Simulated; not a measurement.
Structure: a 7-atom cell of In2HgTe4 (I-4) from a materials database, at its r2SCAN minimum. Space group I-4 (No. 82), tetragonal; conventional cell a = 6.357 Å, c = 12.575 Å, 36.30 Å³ an atom. In is surrounded by 4 Te at 2.83 Å; In is surrounded by 4 Te at 2.82 Å; Hg is surrounded by 4 Te at 2.86 Å; Te is surrounded by 2 In at 2.82–2.83 Å and 1 Hg at 2.86 Å.

```yaml
crystal:
  lattice:
    - [-3.17868, 3.17868, 6.28769]
    - [3.17868, -3.17868, 6.28769]
    - [3.17868, 3.17868, -6.28769]
  atoms:
    - { symbol: In, position: [0.25000, 0.75000, 0.50000] }
    - { symbol: In, position: [0.50000, 0.50000, 0.00000] }
    - { symbol: Hg, position: [0.00000, 0.00000, 0.00000] }
    - { symbol: Te, position: [0.86267, 0.36805, 0.95727] }
    - { symbol: Te, position: [0.41078, 0.90540, 0.04273] }
    - { symbol: Te, position: [0.09460, 0.13733, 0.50538] }
    - { symbol: Te, position: [0.63195, 0.58922, 0.49462] }
```

The questions ask for values computed with an electronic-structure code on this geometry. The values are computed, spin-unpolarised, and not measurements.

Q: What gap does PBE give, and where are the band edges?

A: The PBE gap is direct at Γ: 0.61 eV.

Q: How does the gap change from PBE to LDA (6×6×6)?

A: With LDA the gap is 0.43 eV and direct, at Γ. The gap differs by -0.18 eV from PBE's.

Q: Estimate the gap with r2SCAN on 6×6×6.

A: r2SCAN gives a direct gap of 0.97 eV at Γ. The gap differs by +0.36 eV from PBE's.

Q: Order these levels by the gap that they give, smallest first.
A. r2SCAN
B. LDA
C. PBE
D. PBE0
E. HSE06

A: B (0.43 eV), C (0.61 eV), A (0.97 eV), E (1.29 eV), D (1.86 eV).

Spin-orbit coupling is left out; in compounds of Pb, Bi, Tl or Hg it can lower a gap by up to about 1 eV, split its edges or invert the bands.

Wall times with 7 atoms in the input: LDA single point, 35 s on 2 threads; PBE band structure, 63 s on 2 threads; r2SCAN single point, 73 s on 2 threads; PBE relaxation, 2 min on 2 threads; HSE06 single point, 3.8 min on one NVIDIA H100 GPU, with 2 threads; r2SCAN relaxation, 4.3 min on 2 threads; PBE0 single point, 4.6 min on one NVIDIA H100 GPU, with 2 threads. They ran on 2 threads of AMD EPYC 7R13 (Zen 3), plus one NVIDIA H100 GPU for 2 of the runs. This isn't a like-for-like benchmark. The hosts were shared, so the times are rough. The program was a development build.
